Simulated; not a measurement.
CrB4:

```xyz
5
Lattice="-1.4359 2.3741 2.7428 1.4359 -2.3741 2.7428 1.4359 2.3741 -2.7428" Properties=species:S:1:pos:R:3 pbc="T T T"
Cr    0.0000    0.0000    0.0000
B     0.0000    0.9178    1.8876
B     1.4359    1.4563    0.8552
B     0.0000    0.9178    3.5980
B     1.4359    1.4563   -0.8552
```

Base run:

```yaml
Program: an electronic-structure code
Functional: PBEsol
Potentials_or_basis: built-in PAW
Cutoff: "420 eV (not typed: the program's choice for these potentials)"
k_mesh: 9 × 9 × 9
Occupations: fermi-dirac, width 0.05 eV
Spin: collinear spin, ferromagnetic start
Starting_moments: "[3.0, 0.0, 0.0, 0.0, 0.0] μB"
Fixed_moment: 3 μB
```

Its results: pressure 14.8 GPa; site moments Cr +1.93; B +0.07 μB; largest force 0.646 eV/Å.

Q: After a change of settings the same cell gave: pressure 24.5 GPa; site moments Cr +2.25; B +0.11 μB; largest force 0.373 eV/Å. Which change was it?
A. fixed moment from 3 μB to 3.8 μB; moments at the start from [3.0, 0.0, 0.0, 0.0, 0.0] to [3.8, 0.0, 0.0, 0.0, 0.0]
B. fixed moment from 3 μB to 6 μB; moments at the start from [3.0, 0.0, 0.0, 0.0, 0.0] to [6.0, 0.0, 0.0, 0.0, 0.0]
C. fixed moment from 3 μB to 4.5 μB; moments at the start from [3.0, 0.0, 0.0, 0.0, 0.0] to [4.5, 0.0, 0.0, 0.0, 0.0]
D. fixed moment from 3 μB to 2.2 μB; moments at the start from [3.0, 0.0, 0.0, 0.0, 0.0] to [2.2, 0.0, 0.0, 0.0, 0.0]

A: A.

Caveats: the total moment is fixed, so each spin has its own Fermi level; a cell with one magnetic atom can't hold antiferromagnetic order, which such compounds often take; the PAW data sets come from PBE, with cores solved anew for the run's functional, which leaves a small shift of forces and pressure; the thresholds are loose for stress.

Time and hardware: 7 timed runs behind this (PBEsol single point; inputs of 5 atoms) took 17 to 26 s of wall time each (median 21 s), on 2 threads of Intel Xeon at 2.5 GHz (Skylake/Cascade Lake). Launch command: `dft run input.yaml --threads 2 --pin off --max-ram 5632MiB --backend cpu --events-out ev --progress --plain --runs-dir out`. The hosts were shared, so the times are rough. The program was a development build.
